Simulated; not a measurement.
# 1 layer of CrSe2: band edges up the ladder, part 3 of 4

Take 1 layer of CrSe2 out of the relaxed bulk and relax. Aim: the gap, band edges and levels at named points of 1 layer of CrSe2.

DFT PBE+D3(BJ), scalar-relativistic, plane waves, PAW. Steps at another level of theory say so in their titles or inputs.

**5. Levels with PBE+D3(BJ)**

input.yaml reads:

```yaml
crystal:
  lattice:
    - [3.4681128427, 0.0, 0.0]
    - [-1.7340564214, 3.0034738249, 0.0]
    - [0.0, 0.0, 31.7532451986]
  atoms:
    - { symbol: Se, position: [0.6666666667, 0.3333333333, 0.4528709329], spin: -0.18 }
    - { symbol: Cr, position: [0.0, 0.0, 0.5], spin: 2.65 }
    - { symbol: Se, position: [0.3333333333, 0.6666666667, 0.5471290671], spin: -0.18 }
  periodic: [true, true, false]
basis:
  ecutwfc: 420
kpoints:
  mp_grid: { grid: [15, 15, 1] }
  band_path:
    path:
      - [0.0, 0.0, 0.0]
      - [0.05, 0.0, 0.0]
      - [0.1, 0.0, 0.0]
      - [0.15, 0.0, 0.0]
      - [0.2, 0.0, 0.0]
      - [0.25, 0.0, 0.0]
      - [0.3, 0.0, 0.0]
      - [0.35, 0.0, 0.0]
      - [0.4, 0.0, 0.0]
      - [0.45, 0.0, 0.0]
      - [0.5, 0.0, 0.0]
      - [0.4833333333, 0.0333333333, 0.0]
      - [0.4666666667, 0.0666666667, 0.0]
      - [0.45, 0.1, 0.0]
      - [0.4333333333, 0.1333333333, 0.0]
      - [0.4166666667, 0.1666666667, 0.0]
      - [0.4, 0.2, 0.0]
      - [0.3833333333, 0.2333333333, 0.0]
      - [0.3666666667, 0.2666666667, 0.0]
      - [0.35, 0.3, 0.0]
      - [0.3333333333, 0.3333333333, 0.0]
      - [0.3, 0.3, 0.0]
      - [0.2666666667, 0.2666666667, 0.0]
      - [0.2333333333, 0.2333333333, 0.0]
      - [0.2, 0.2, 0.0]
      - [0.1666666667, 0.1666666667, 0.0]
      - [0.1333333333, 0.1333333333, 0.0]
      - [0.1, 0.1, 0.0]
      - [0.0666666667, 0.0666666667, 0.0]
      - [0.0333333333, 0.0333333333, 0.0]
    npoints: 1
hamiltonian:
  xc: pbe
  dispersion: d3bj
scf:
  occupations: { method: gaussian, width: 0.1 }
  n_extra_bands: 6
output:
  forces: true
  stress: true
  eigenvalues: true
  populations: true
  write_density: true
  write_potential: true
  elf: true
  volumetric_format: npy
magnetization:
  spin_polarized: true
```

The run is started by

```sh
dft run input.yaml --threads 2 --pin off --max-ram 5120MiB --backend cpu --events-out ev --progress --plain --runs-dir out
```

What it wrote, shortened:

```text
Warning: the band count 29 (scf.n_extra_bands) hosts the net moment |M| = 2.2900 μB (N_el = 46) but caps the reachable moment at 2·n_bands − N_el = 12.0000 μB, below the 30 bands that the automatic rule leaves for it — a moment growing past the seed, or the majority channel's smearing [...]
Warning: RAYON_NUM_THREADS=2 ignored (pool sized by the plan → 2); use --threads N
scf.n_extra_bands = 6 over 23 filled bands (N_el = 46.0): the run solves 29 bands
[...]
Pseudopotentials: kind: paw
Pseudopotential: Se, paw, valence charge 16, recommended cutoff 420 eV (normal), Se.paw
Pseudopotential: Cr, paw, valence charge 14, recommended cutoff 420 eV (normal), Cr.paw
Functional definition: PBE
[...]
Crystal: 3 atoms, lattice volume = 330.754 Å³
[...]
WARN: dispersion: an atom stands within reach of a switch of its C6 between two reference coordination numbers of its element: through that C6 alone, e_disp changes by 0.025 eV or more while the distances to its neighbours run over a stretch of 0.05 Å that contains this geometry (sites [...]
WARN: The output density's exchange-correlation potential varies sharply where the density is thin. Do not read a vacuum level from v_tot or v_xc, or from such a field of the output density. On a cell that repeats whose density bears no net charge and no dipole along the vacuum's axis use [...]
Per-site moments (μB) at R_I (Å): [(-0.1593708391025083, 1.0311496430682787), (2.404621271735811, 1.0311496430682787), (-0.1593708391025089, 1.0311496430682792)]
Free energy (F): -14318.179796 eV
[...]
E sigma→0 (E₀):  -14318.173374 eV
Entropy (-TS):   -0.012843 eV (-4.281 meV/atom)
Fermi energy:    -5.540839 eV
[...]
--- Forces (eV/Å), atoms counted from 1 ---
  atom   1  Se    -0.00000000     0.00000000    -0.00439095
  atom   2  Cr     0.00000000    -0.00000000     0.00000000
  atom   3  Se     0.00000000    -0.00000000     0.00439095
[...]
--- 2D stress c σ (N/m, compression-positive) ---
        0.006026      -0.000000       0.000000
       -0.000000       0.006026       0.000000
        0.000000       0.000000       0.000000
  P = ½ c Tr σ = 0.0060 N/m
--- Band table (eV; the first three rows and the last of 54) ---
[...]
--- Löwdin populations: 3 sites ---
  site symbol       q [e]    m [muB]
     0     Se     16.2125    -0.2508
     1     Cr     13.4072     2.6830
     2     Se     16.2125    -0.2508
  spilling = 0.003647 (of n_electrons = 46.000000)
```

It took 33 s on 2 threads of Intel Xeon at 2.70GHz, shared host; peak memory 0.84 GiB.

**6. Relaxing again with PBE**

input.yaml reads:

```yaml
crystal:
  lattice:
    - [3.4681128427, 0.0, 0.0]
    - [-1.7340564214, 3.0034738249, 0.0]
    - [0.0, 0.0, 31.7532451986]
  atoms:
    - { symbol: Se, position: [0.6666666667, 0.3333333333, 0.4528709329], spin: -0.18 }
    - { symbol: Cr, position: [0.0, 0.0, 0.5], spin: 2.65 }
    - { symbol: Se, position: [0.3333333333, 0.6666666667, 0.5471290671], spin: -0.18 }
  periodic: [true, true, false]
basis:
  ecutwfc: 420
kpoints:
  mp_grid: { grid: [15, 15, 1] }
hamiltonian:
  xc: pbe
scf:
  occupations: { method: gaussian, width: 0.1 }
output:
  forces: true
  stress: true
  eigenvalues: true
  populations: true
magnetization:
  spin_polarized: true
relax:
  adjacent_minimum: "off"
  f_tol: 0.005
  max_steps: 50
  cell: { stress_2d_tol: 0.02 }
```

The run is started by

```sh
dft run input.yaml --threads 2 --pin off --max-ram 5120MiB --backend cpu --events-out ev --progress --plain --runs-dir out
```

What it wrote:

```text
Warning: RAYON_NUM_THREADS=2 ignored (pool sized by the plan → 2); use --threads N
[... 9 set-up lines as earlier in the session ...]
Crystal: 3 atoms, lattice volume = 330.754 Å³
Basis set: ecut = 420 eV, 6437 PW (Γ), exchange–correlation on 48×48×432 points (8 copies of the dense FFT grid, shifted against one another)
Bands: 30, of which v1, the nominal top of the filled ones, is band 23 counted from 1 (22 counted from 0)
[... 1 set-up line as earlier in the session ...]
Space group: P-3m1 (ITA 164), of the structure as read, at distance tolerance 6.9e-5 Å
Magnetic group: BNS 164.85 (UNI 1315), of the structure as read, at distance tolerance 6.9e-5 Å
k-points: 27 of 225
[... 6 set-up lines as earlier in the session ...]
Starting moments: Σ|m| = 3.01 μB on 3 of 3 sites
[... 2 set-up lines as earlier in the session ...]
SCF iter   1: F=—  HF=-14317.035053 eV  |F-HF|=—  |Δ(HF+E_count)|=         —  Δρ=1.95e-2 (↑1.95e-2 ↓1.64e-2)  dr2=4.22e0  dr2_m=7.36e-2  M=2.068 μB ∫|m|=2.689 μB  β_m=0.30  ethr=3.10e-3  ⟨swp⟩=12.4  Hψ=9877  notcnv=0
Mixer restart at iter 1: flushing history
preconditioner: auto → LDOS  [metal: Δε(μ)=0.006 eV  Ē_g=8.870 eV  σ=0.100 eV  W_gap=0.04  n_scr=18 (ndim 8)  ℏωp=8.7 eV  f_vac=0.781  D(μ)=3.43/eV (n_scr^D=12)]
spin=Collinear: LDOS preconditioning applied to the charge; magnetization (m = ρ↑ − ρ↓) channel mixes plain (no charge-response kernel on spin).
SCF iter   2: F=—  HF=-14316.738925 eV  |F-HF|=—  |Δ(HF+E_count)|=   2.96e-1  Δρ=1.09e-2 (↑8.50e-3 ↓1.09e-2)  dr2=1.24e0  dr2_m=4.74e-2  M=2.102 μB ∫|m|=2.784 μB  β_m=0.44  ethr=3.10e-3  ⟨swp⟩=3.3  Hψ=3425  notcnv=0  defer=112
SCF iter   3: F=—  HF=-14317.137434 eV  |F-HF|=—  |Δ(HF+E_count)|=   3.99e-1  Δρ=4.87e-3 (↑3.20e-3 ↓4.87e-3)  dr2=7.88e-2  dr2_m=3.74e-2  M=2.156 μB ∫|m|=2.899 μB  β_m=0.63  ethr=2.70e-3  ⟨swp⟩=2.8  Hψ=2680  notcnv=0  defer=112
SCF iter   4: F=—  HF=-14317.231400 eV  |F-HF|=—  |Δ(HF+E_count)|=         —  Δρ=3.23e-3 (↑3.23e-3 ↓2.51e-3)  dr2=4.46e-3  dr2_m=2.45e-2  M=2.208 μB ∫|m|=3.114 μB  β_m=0.63  ethr=1.71e-4  ⟨swp⟩=3.4  Hψ=3735  notcnv=0  defer=114
SCF iter   5: F=—  HF=-14317.230578 eV  |F-HF|=—  |Δ(HF+E_count)|=   8.23e-4  Δρ=1.29e-3 (↑1.29e-3 ↓7.84e-4)  dr2=1.50e-3  dr2_m=3.14e-3  M=2.207 μB ∫|m|=3.133 μB  β_m=0.77  ethr=9.70e-6  ⟨swp⟩=3.2  Hψ=3126  notcnv=0  defer=114
SCF iter   6: F=—  HF=-14317.229686 eV  |F-HF|=—  |Δ(HF+E_count)|=   8.92e-4  Δρ=7.37e-5 (↑3.88e-5 ↓7.37e-5)  dr2=1.48e-5  dr2_m=6.34e-6  M=2.203 μB ∫|m|=3.139 μB  β_m=0.83  ethr=3.27e-6  ⟨swp⟩=3.4  Hψ=3044  notcnv=0  defer=114
SCF iter   7: F=—  HF=-14317.229742 eV  |F-HF|=—  |Δ(HF+E_count)|=   5.61e-5  Δρ=2.29e-5 (↑2.29e-5 ↓2.10e-5)  dr2=1.45e-6  dr2_m=1.32e-6  M=2.203 μB ∫|m|=3.141 μB  β_m=0.79  ethr=3.22e-8  ⟨swp⟩=3.4  Hψ=3442  notcnv=0  defer=114
SCF iter   8: F=—  HF=-14317.229742 eV  |F-HF|=—  |Δ(HF+E_count)|=   5.34e-7  Δρ=6.50e-6 (↑6.50e-6 ↓6.40e-6)  dr2=5.01e-8  dr2_m=1.13e-7  M=2.203 μB ∫|m|=3.142 μB  β_m=0.86  ethr=3.16e-9  ⟨swp⟩=3.0  Hψ=3292  notcnv=0  defer=114
SCF iter   9: F=—  HF=-14317.229742 eV  |F-HF|=—  |Δ(HF+E_count)|=   2.47e-7  Δρ=1.32e-6 (↑7.89e-7 ↓1.32e-6)  dr2=1.07e-8  dr2_m=1.84e-9  M=2.203 μB ∫|m|=3.142 μB  β_m=0.76  ethr=1.09e-10  ⟨swp⟩=3.8  Hψ=3677  notcnv=0  defer=114
iter 10 did not close the SCF: its close was put off until two iterations running show no level that it waits for move by more than its bar (scf_convergence_deferred on its scf_iter line)
SCF iter  10: F=-14317.229743 eV  HF=-14317.229743 eV  |F-HF|=1.90e-8  |Δ(HF+E_count)|=   1.40e-8  Δρ=7.62e-7 (↑7.62e-7 ↓3.95e-7)  dr2=4.89e-9  dr2_m=2.96e-10  M=2.203 μB ∫|m|=3.142 μB  β_m=0.81  ethr=2.32e-11  ⟨swp⟩=15.2  Hψ=10061  notcnv=0
iter 11 did not close the SCF: its close was put off until two iterations running show no level that it waits for move by more than its bar (scf_convergence_deferred on its scf_iter line)
SCF iter  11: F=-14317.229743 eV  HF=-14317.229743 eV  |F-HF|=2.65e-9  |Δ(HF+E_count)|=   2.01e-8  Δρ=2.79e-7 (↑2.79e-7 ↓8.64e-8)  dr2=8.59e-10  dr2_m=4.63e-11  M=2.203 μB ∫|m|=3.142 μB  β_m=0.80  ethr=1.06e-11  ⟨swp⟩=4.9  Hψ=5166  notcnv=0
SCF iter  12: F=-14317.229743 eV  HF=-14317.229743 eV  |F-HF|=4.37e-10  |Δ(HF+E_count)|=   2.98e-9  Δρ=1.11e-7 (↑1.11e-7 ↓3.02e-8)  dr2=6.79e-11  dr2_m=5.94e-12  M=2.203 μB ∫|m|=3.142 μB  ethr=1.87e-12  ⟨swp⟩=4.0  Hψ=4879  notcnv=0
SCF 1 converged in 12 iterations: F = -14317.229743 eV  dr2 = 6.79e-11
relax step   1: F+E_penalty+E_count = -14317.22974253 eV  Δ(F+E_penalty+E_count) = +0.000e0 eV  max|allowed force component| = 9.808e-2 eV/Å  Δτ_max = 0.0000 Å  P = -0.574 N/m  Ω = 330.754 Å³  fix = [c, alpha, beta]  reactions: c -0.000 N/m  (12 SCF iters, dr2 threshold 1.00e-7 eV, accepted)
[... 21 lines left out ...]
relax step   2: F+E_penalty+E_count = -14317.23169417 eV  Δ(F+E_penalty+E_count) = -1.952e-3 eV  max|allowed force component| = 7.971e-3 eV/Å  Δτ_max = 0.0075 Å  P = -0.120 N/m  Ω = 328.982 Å³  energy of the carried Pulay correction = +5.550e-5 eV  fix = [c, alpha, beta]  reactions: c -0.000 N/m  (9 SCF iters, dr2 threshold 3.00e-7 eV, accepted)
[... 16 lines left out ...]
relax step   3: F+E_penalty+E_count = -14317.23190502 eV  Δ(F+E_penalty+E_count) = -2.109e-4 eV  max|allowed force component| = 2.196e-3 eV/Å  Δτ_max = 0.0034 Å  P = -0.007 N/m  Ω = 327.852 Å³  energy of the carried Pulay correction = +9.105e-5 eV  fix = [c, alpha, beta]  reactions: c -0.000 N/m  (8 SCF iters, dr2 threshold 2.12e-8 eV, accepted)
[... 16 lines left out ...]
relax step   4: F+E_penalty+E_count = -14317.23181910 eV  Δ(F+E_penalty+E_count) = +8.592e-5 eV  max|allowed force component| = 2.229e-3 eV/Å  Δτ_max = 0.0000 Å  P = -0.008 N/m  Ω = 327.852 Å³  fix = [c, alpha, beta]  reactions: c -0.000 N/m  stress off target by 7.63e-3 N/m on what of the cell is left free  SCF on the basis re-selected at this cell (its energy is not comparable with the rows above)  (9 SCF iters)
basis re-selected at this cell: Δ(F+E_penalty+E_count) = +8.592e-5 eV, ΔP = -0.001 N/m vs the last step (what re-selecting the basis moved, of the pressure what is left beyond the Pulay correction that the steps carried, after the strain that the cell walked since its last selection, with what the two solves' SCF thresholds leave and, on support functions, any second-order correction that the steps lacked; it is no measure of the basis error at this ecutwfc). This SCF's stress stands 7.63e-3 N/m from its target on what of the cell is left free (relax.cell.stress_2d_tol is 2.00e-2 N/m) and its largest allowed force component is 2.23e-3 eV/Å (relax.f_tol is 5.00e-3 eV/Å): within both
SCF converged after 9 iterations
an eigenvalue changed by more than its tolerance at an iteration that met the thresholds in force, so the SCF went on 1 time: the last check found none over its tolerance
Magnetization: 2.1984 μB (24.0992 up, 21.9008 down)
Absolute magnetization: 3.0859 μB (∫|ρ↑−ρ↓|, with the PAW one-centre terms)
Spin contamination: 0.2197 ħ² per cell (⟨S²⟩ above its minimum at these occupations)
Per-site moments (μB) at R_I (Å): [(-0.15381284958295705, 1.0272145403599522), (2.3828710743038486, 1.0272145403599522), (-0.15381284958295752, 1.027214540359953)]
Free energy (F): -14317.231819 eV
Harris-Foulkes:  -14317.231819 eV  (|F-HF|=3.46e-11)
Internal energy: -14317.218841 eV  (E = F + TS)
E sigma→0 (E₀):  -14317.225330 eV
Entropy (-TS):   -0.012979 eV (-4.326 meV/atom)
Fermi energy:    -5.511221 eV
--- Per-component energies (eV) ---
  E_band       = -1680.324717
  E_kinetic    = 577.474440
  E_local      = -125055.353261  (includes V_loc(G=0)·N_el)
  E_nonlocal   = -1109.731468
  E_hartree    = 62041.933353
  E_xc         = -346.770416
  E_vxc        = -372.647710  (∫ρ·V_xc dr)
  E_paw        = -5019.487242  (= ΣΔE_a)
  E_vpaw       = 196.067468  (= ΣTr[D̂ρ^β])
  E_aug_tail   = -0.000800  (compensation charges beyond the density's cutoff)
  E_ewald      = 54594.716554
  E_smearing   = -0.012979  (= −TS)
  E_closure    = -0.000000  (closes the sum)
  Σ components = -14317.231819   (vs F -14317.231819, Δ=0.00e0)
--- Forces (eV/Å), atoms counted from 1 ---
  atom   1  Se     0.00000000     0.00000000    -0.00222853
  atom   2  Cr     0.00000000    -0.00000000     0.00000000
  atom   3  Se     0.00000000    -0.00000000     0.00222853
  max |Σ_I F_I| component: 5.78e-19 eV/Å
--- 2D stress c σ (N/m, compression-positive) ---
       -0.007630      -0.000000      -0.000000
       -0.000000      -0.007630       0.000000
       -0.000000       0.000000      -0.000000
  P = ½ c Tr σ = -0.0076 N/m
--- Band table (eV; the first three rows and the last of 54) ---
  k-point 0 ↑: bands = ["-78.0764", "-52.7811", "-52.7811", "-52.7799", "-52.7799", "-52.7335", "-52.7335", "-52.7331", "-52.7331", "-52.7138", "-52.7135", "-49.4191", "-49.4191", "-49.4188", "-19.3062", "-18.2056", "-10.2310", "-8.1360", "-8.1360", "-6.6622", "-6.6585", "-6.6585", "-6.2191", "-4.5745", "-4.5745", "-2.4979", "-2.4979", "-0.7608 (-0.7612°)", "-0.3366", "0.4039"]
[... 3 lines left out ...]
  ° read free of the cell's end (the report's vacuum.weakly_bound_levels)
--- Relaxed structure (3 steps of the walk, 3 accepted, 1 SCFs on fresh bases) ---
  F+E_penalty+E_count = -14317.23181910 eV   max|allowed force component| = 2.229e-3 eV/Å   (the final SCF, on the basis selected at the relaxed cell)
  cell:  # Å, volume = 327.8516 Å³
    - [3.4528623674434, 2.8740663616240665e-11, -1.1156738002200959e-83]
    - [-1.72643118374659, 2.9902665259628924, 2.23874780169382e-83]
    - [-1.0214853249522286e-82, 1.777088102836907e-82, 31.7532451986]
  atoms:
    - { symbol: Se, position: [0.6666666666666667, 0.3333333333333333, 0.45300179822278663] }
    - { symbol: Cr, position: [1.6099345483558825e-36, -8.349402818003551e-36, 0.5] }
    - { symbol: Se, position: [0.3333333333333333, 0.6666666666666666, 0.5469982017772135] }
--- Löwdin populations: 3 sites ---
  site symbol       q [e]    m [muB]
     0     Se     16.2082    -0.2421
     1     Cr     13.4152     2.6612
     2     Se     16.2082    -0.2421
  spilling = 0.003660 (of n_electrons = 46.000000)
```

Run time: 2 min. Hardware: 2 threads of Intel Xeon at 2.70GHz, shared host; peak memory 0.89 GiB.

Relaxation path:

| step | E - E(step 1) (eV/cell) | largest force component (eV/Å) | pressure (GPa) | volume (Å³) |
| --- | --- | --- | --- | --- |
| 1 | 0.0000 | 0.0981 | n/a | 330.75 |
| 2 | -0.0020 | 0.0080 | n/a | 328.98 |
| 3 | -0.0022 | 0.0022 | n/a | 327.85 |
| 4 | -0.0021 | 0.0022 | n/a | 327.85 |

Step 1 is the start. Step 4 repeats the geometry before it on a plane-wave basis chosen anew for that cell, so its energy need not be comparable with the rows above.

|  | before | after | change |
| --- | --- | --- | --- |
| a (Å) | 3.468 | 3.453 | -0.4 % |
| b (Å) | 3.468 | 3.453 | -0.4 % |
| shortest distance (Å) | 2.500 | 2.490 | -0.4 % |
| space group (0.01 Å) | P-3m1 | P-3m1 | same |

The run keeps the 12 symmetry operations of the start, so it could not have lowered the symmetry.

(Continued in part 4 of 4.)
